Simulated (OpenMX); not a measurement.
# HgSe (F-43m) in OpenMX: notebook, part 2 of 2

OpenMX 3.8.5. The steps go on from the part before.

## Step 3: Single point, LDA, 28.07 Å³/atom

Input file HgSe.dat:

```
System.CurrrentDirectory             ./
System.Name                          HgSe
DATA.PATH                            ./DFT_DATA13
level.of.stdout                      1
level.of.fileout                     0
Species.Number                       2
<Definition.of.Atomic.Species
  Hg  Hg8.0-s3p2d2f1         Hg_CA13
  Se  Se7.0-s3p2d2           Se_CA13
Definition.of.Atomic.Species>

Atoms.Number                         2
Atoms.SpeciesAndCoordinates.Unit     FRAC
<Atoms.SpeciesAndCoordinates
    1  Hg    0.0000000000    0.0000000000    0.0000000000   9.000  9.000
    2  Se    0.7500000000    0.7500000000    0.7500000000   3.000  3.000
Atoms.SpeciesAndCoordinates>

Atoms.UnitVectors.Unit               Ang
<Atoms.UnitVectors
     0.0000000000    3.0390000000    3.0390000000
     3.0390000000    0.0000000000    3.0390000000
     3.0390000000    3.0390000000    0.0000000000
Atoms.UnitVectors>

scf.XcType                           LDA
scf.SpinPolarization                 off
scf.ElectronicTemperature            580.226
scf.energycutoff                     500.0
scf.maxIter                          100
scf.EigenvalueSolver                 band
scf.Kgrid                            9 9 9
scf.Mixing.Type                      rmm-diisk
scf.Init.Mixing.Weight               0.05
scf.Min.Mixing.Weight                0.001
scf.Max.Mixing.Weight                0.3
scf.Mixing.History                   25
scf.Mixing.StartPulay                8
scf.criterion                        1.0e-8
MD.Type                              nomd
```

Potentials or basis: OpenMX 2013 LDA set, Hg8.0-s3p2d2f1, Se7.0-s3p2d2, fixed grid of 48 × 48 × 48 points.

The run is started by

```sh
openmx HgSe.dat -nt 1 > HgSe.std
```

Hardware: 1 thread of Intel Xeon 6975P-C (Granite Rapids), shared host.

Results (log left out):

- Free energy: -3736.7198 eV
- Band gap on the k mesh: none (metal or under the smearing width)
- Mulliken charges: Hg +0.13; Se -0.13 e

Caveat: Mulliken charges move with the basis; the basis of atomic orbitals isn't converged, which shifts pressures, moduli and gaps.

## Step 4: Single point, LDA, 27.51 Å³/atom (volume scaled by 0.98)

HgSe.dat: that of step 3 with these lines changed.

```diff
@@ -20,5 +20,5 @@
 <Atoms.UnitVectors
-     0.0000000000    3.0390000000    3.0390000000
-     3.0390000000    0.0000000000    3.0390000000
-     3.0390000000    3.0390000000    0.0000000000
+     0.0000000000    3.0186034123    3.0186034123
+     3.0186034123    0.0000000000    3.0186034123
+     3.0186034123    3.0186034123    0.0000000000
 Atoms.UnitVectors>
@@ -28,3 +28,2 @@
 scf.ElectronicTemperature            580.226
-scf.energycutoff                     500.0
 scf.maxIter                          100
@@ -40 +39,3 @@
 MD.Type                              nomd
+scf.Ngrid                            48 48 48
+scf.energycutoff                     500.0
```

The run is started by

```sh
openmx HgSe.dat -nt 1 > HgSe.std
```

Hardware: 1 thread of Intel Xeon 6975P-C (Granite Rapids), shared host.

The run converged. Its results:

```
Free energy            : -3736.7112 eV
Band gap on the k mesh : none (metal or under the smearing width)
Mulliken charges       : Hg +0.13; Se -0.13 e
```

Caveat: Mulliken charges move with the basis; the basis of atomic orbitals isn't converged, which shifts pressures, moduli and gaps.

## Step 5: Single point, LDA, 28.63 Å³/atom (volume scaled by 1.02)

HgSe.dat: that of step 4 with these lines changed.

```diff
@@ -20,5 +20,5 @@
 <Atoms.UnitVectors
-     0.0000000000    3.0186034123    3.0186034123
-     3.0186034123    0.0000000000    3.0186034123
-     3.0186034123    3.0186034123    0.0000000000
+     0.0000000000    3.0591264144    3.0591264144
+     3.0591264144    0.0000000000    3.0591264144
+     3.0591264144    3.0591264144    0.0000000000
 Atoms.UnitVectors>
```

The run is started by

```sh
openmx HgSe.dat -nt 1 > HgSe.std
```

Hardware: 1 thread of Intel Xeon 6975P-C (Granite Rapids), shared host.

The run converged. Its results:

```yaml
Free_energy: -3736.7204 eV
Band_gap_on_the_k_mesh: none (metal or under the smearing width)
Mulliken_charges: Hg +0.13; Se -0.13 e
```

Caveat: Mulliken charges move with the basis; the basis of atomic orbitals isn't converged, which shifts pressures, moduli and gaps.

## Step 6: Single point, LDA, 26.94 Å³/atom (volume scaled by 0.96)

HgSe.dat: that of step 5 with these lines changed.

```diff
@@ -20,5 +20,5 @@
 <Atoms.UnitVectors
-     0.0000000000    3.0591264144    3.0591264144
-     3.0591264144    0.0000000000    3.0591264144
-     3.0591264144    3.0591264144    0.0000000000
+     0.0000000000    2.9979273976    2.9979273976
+     2.9979273976    0.0000000000    2.9979273976
+     2.9979273976    2.9979273976    0.0000000000
 Atoms.UnitVectors>
```

Potentials or basis: OpenMX 2013 LDA set, Hg8.0-s3p2d2f1, Se7.0-s3p2d2, fixed grid of 48 × 48 × 48 points.

The run is started by

```sh
openmx HgSe.dat -nt 1 > HgSe.std
```

Results (log left out):

* Free energy: -3736.6932 eV
* Band gap on the k mesh: none (metal or under the smearing width)
* Mulliken charges: Hg +0.13; Se -0.13 e

Caveat: Mulliken charges move with the basis; the basis of atomic orbitals isn't converged, which shifts pressures, moduli and gaps.

## Step 7: Single point, LDA, 29.19 Å³/atom (volume scaled by 1.04)

HgSe.dat: that of step 6 with these lines changed.

```diff
@@ -20,5 +20,5 @@
 <Atoms.UnitVectors
-     0.0000000000    2.9979273976    2.9979273976
-     2.9979273976    0.0000000000    2.9979273976
-     2.9979273976    2.9979273976    0.0000000000
+     0.0000000000    3.0789914282    3.0789914282
+     3.0789914282    0.0000000000    3.0789914282
+     3.0789914282    3.0789914282    0.0000000000
 Atoms.UnitVectors>
```

The run is started by

```sh
openmx HgSe.dat -nt 1 > HgSe.std
```

Hardware: 1 thread of Intel Xeon 6975P-C (Granite Rapids), shared host.

It converged, with:

| Quantity | Value |
| --- | --- |
| Free energy | -3736.7136 eV |
| Band gap on the k mesh | none (metal or under the smearing width) |
| Mulliken charges | Hg +0.13; Se -0.13 e |

Caveat: Mulliken charges move with the basis; the basis of atomic orbitals isn't converged, which shifts pressures, moduli and gaps.

## Step 8: Single point, LDA, 26.38 Å³/atom (volume scaled by 0.94)

HgSe.dat: that of step 7 with these lines changed.

```diff
@@ -20,5 +20,5 @@
 <Atoms.UnitVectors
-     0.0000000000    3.0789914282    3.0789914282
-     3.0789914282    0.0000000000    3.0789914282
-     3.0789914282    3.0789914282    0.0000000000
+     0.0000000000    2.9769621844    2.9769621844
+     2.9769621844    0.0000000000    2.9769621844
+     2.9769621844    2.9769621844    0.0000000000
 Atoms.UnitVectors>
```

The run is started by

```sh
openmx HgSe.dat -nt 1 > HgSe.std
```

It converged, with:

```yaml
Free_energy: -3736.6651 eV
Band_gap_on_the_k_mesh: none (metal or under the smearing width)
Mulliken_charges: Hg +0.13; Se -0.13 e
```

Caveat: Mulliken charges move with the basis; the basis of atomic orbitals isn't converged, which shifts pressures, moduli and gaps.

## Step 9: Single point, LDA, 29.75 Å³/atom (volume scaled by 1.06)

HgSe.dat: that of step 8 with these lines changed.

```diff
@@ -20,5 +20,5 @@
 <Atoms.UnitVectors
-     0.0000000000    2.9769621844    2.9769621844
-     2.9769621844    0.0000000000    2.9769621844
-     2.9769621844    2.9769621844    0.0000000000
+     0.0000000000    3.0986033673    3.0986033673
+     3.0986033673    0.0000000000    3.0986033673
+     3.0986033673    3.0986033673    0.0000000000
 Atoms.UnitVectors>
```

Potentials or basis: OpenMX 2013 LDA set, Hg8.0-s3p2d2f1, Se7.0-s3p2d2, fixed grid of 48 × 48 × 48 points.

The run is started by

```sh
openmx HgSe.dat -nt 1 > HgSe.std
```

Results (log left out):

```yaml
Free_energy: -3736.7002 eV
Band_gap_on_the_k_mesh: none (metal or under the smearing width)
Mulliken_charges: Hg +0.13; Se -0.13 e
```

Caveat: Mulliken charges move with the basis; the basis of atomic orbitals isn't converged, which shifts pressures, moduli and gaps.

## Step 10: Equation of state, LDA

Potentials or basis: OpenMX 2013 LDA set, Hg8.0-s3p2d2f1, Se7.0-s3p2d2, fixed grid of 48 × 48 × 48 points.

No new run: the results of the series are fitted here.

Results:

- Equilibrium volume: 28.38 Å³/atom
- Bulk modulus: 56 GPa
- Pressure derivative of the bulk modulus: 4.6

Energy against volume, from the lowest point:
| volume (Å³/atom) | energy (meV/atom) |
| --- | --- |
| 26.383 | 27.65 |
| 26.944 | 13.57 |
| 27.505 | 4.61 |
| 28.067 | 0.28 |
| 28.628 | 0.00 |
| 29.189 | 3.40 |
| 29.751 | 10.11 |

Caveat: volumes in these bases differ from converged ones by about 1 %, for some elements by several; the basis of atomic orbitals isn't converged, which shifts pressures, moduli and gaps. The run has no spin-orbit coupling, so splittings on Hg are missing.

## Step 11: How close it comes

Step 10. A measured bulk modulus of HgSe is 51.6 GPa (quoted in “The pseudo-binary mercury chalcogenide alloy HgSe0.7S0.3 at high pressure: a mechanism of the zinc blende/cinnabar reconstructive phase transition”, 2002, arxiv:cond-mat/0209548); the calculated 56 GPa misses it by +7.6 %. The fit is for a static lattice scaled at fixed shape and fixed fractional positions.
